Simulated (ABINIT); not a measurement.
Wanted: the native input for an ABINIT 10.8.3 (patched build) run.

- Task: single point
- Functional: PBEsol
- Potentials or basis: PseudoDojo NC SR PBEsol v0.4.1 standard
- Cutoff: 1143 eV
- k mesh: 10 × 10 × 10
- Occupations: fermi-dirac, width 0.05 eV
- Spin: no spin polarisation

MgO2:

```
Mg O
1.0
     1.60476    0.92651    3.49398
    -1.60476    0.92651    3.49398
     0.00000   -1.85302    3.49398
Mg O
1 2
Cartesian
  0.0231 0.0136 0.0153
  0.0130 0.0371 5.9934
  0.0080 -0.0158 4.5147
```

The cell comes from a database or a generator and needn't be the stable form of this composition.

The cell isn't the ideal one: atoms moved at random, drawn with an rms of 0.05 Å.

These files were run (other wordings do the same):

run.abi

```
pp_dirpath "./"
pseudos "Mg.upf, O.upf"

acell 7.4737570706 7.4737570706 7.4737570706
rprim
     0.4057609562     0.2342661973     0.8834463171
    -0.4057609562     0.2342661973     0.8834463171
     0.0000000000    -0.4685323946     0.8834463171
ntypat 2
znucl 12 8
natom 3
typat 1 2 2
xcart
     0.0231438634     0.0135622417     0.0152966395
     0.0130258452     0.0371354154     5.9933861811
     0.0079852908    -0.0158470134     4.5146504658 Angstrom
chkprim 0
chksymtnons 0
tolsym 1.0e-6

ecut 42.0

kptopt 1
ngkpt 10 10 10
nshiftk 1
shiftk 0.0 0.0 0.0

ixc -116133

nband 15
occopt 3
tsmear 0.00183747

nstep 100
tolvrs 1.0e-10

iomode 3
prtwf 0
prtden 0
prteig 0
prtebands 0
enunit 2
```

Potentials or basis: PseudoDojo NC SR PBEsol v0.4.1 standard.

The run is started by

```bash
$ abinit run.abi > log 2>&1
```

It gave:

The pressure is -4.6 GPa, the largest force is 0.170 eV/Å and the band gap on the k mesh is 2.21 eV, direct. The valence electrons inside the program's atomic spheres are Mg 8.35; O 6.31.

Run time: 16 min on 1 thread of Arm Neoverse V1 (shared host), peak memory 0.4 GiB.
